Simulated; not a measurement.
Mg2Ge:

```
CELL_PARAMETERS angstrom
0.00000 3.18900 3.18900
3.18900 0.00000 3.18900
3.18900 3.18900 0.00000
ATOMIC_POSITIONS crystal
Ge 0.00000 0.00000 0.00000
Mg 0.75000 0.75000 0.75000
Mg 0.25000 0.25000 0.25000
```

```yaml
Program: an electronic-structure code
Task: relaxation of cell and atoms
Functional: PBEsol
Dispersion: D3(BJ)
Potentials_or_basis: built-in PAW
Cutoff: "420 eV (not typed: the program's choice for these potentials)"
k_mesh: 7 × 7 × 7
Occupations: fermi-dirac, width 0.05 eV
Spin: no spin polarisation
```

At the start: volume 21.62 Å³/atom.

Problem. How do energy, volume and symmetry change on relaxing?

Solution. It ends after 4 steps and the volume is 20.64 Å³/atom (-4.6 %); space group Fm-3m (No. 225, to 0.05 Å).

Step by step:
```
step  energy change (eV)  largest force (eV/Å)  volume (Å³)
   1              0.0000                0.0000        64.86
   2             -0.0231                0.0000        61.19
   3             -0.0244                0.0000        61.91
   4             -0.0242                0.0000        61.91
```

Final structure:
```
Ge Mg
1.0
     0.00000    3.13982    3.13982
     3.13982    0.00000    3.13982
     3.13982    3.13982    0.00000
Ge Mg
1 2
Direct
  0.00000 0.00000 0.00000
  0.75000 0.75000 0.75000
  0.25000 0.25000 0.25000
```

Caveat: the plane-wave basis is chosen anew once the cell has moved, so the energies of steps on either side of that aren't comparable; the PAW data sets come from PBE, with cores solved anew for the run's functional, which leaves a small shift of forces and pressure.

A run of the PBEsol+D3(BJ) cell relaxation behind this (3 atoms in its input) took 4.7 s of wall time on one thread of Intel Xeon at 2.3 GHz, with a peak memory of 0.36 GiB. Launch command: `dft run input.yaml --threads 1 --pin off --max-ram 3584MiB --backend cpu --events-out ev --progress --plain --runs-dir out`. The host was shared, and the program was a development build.
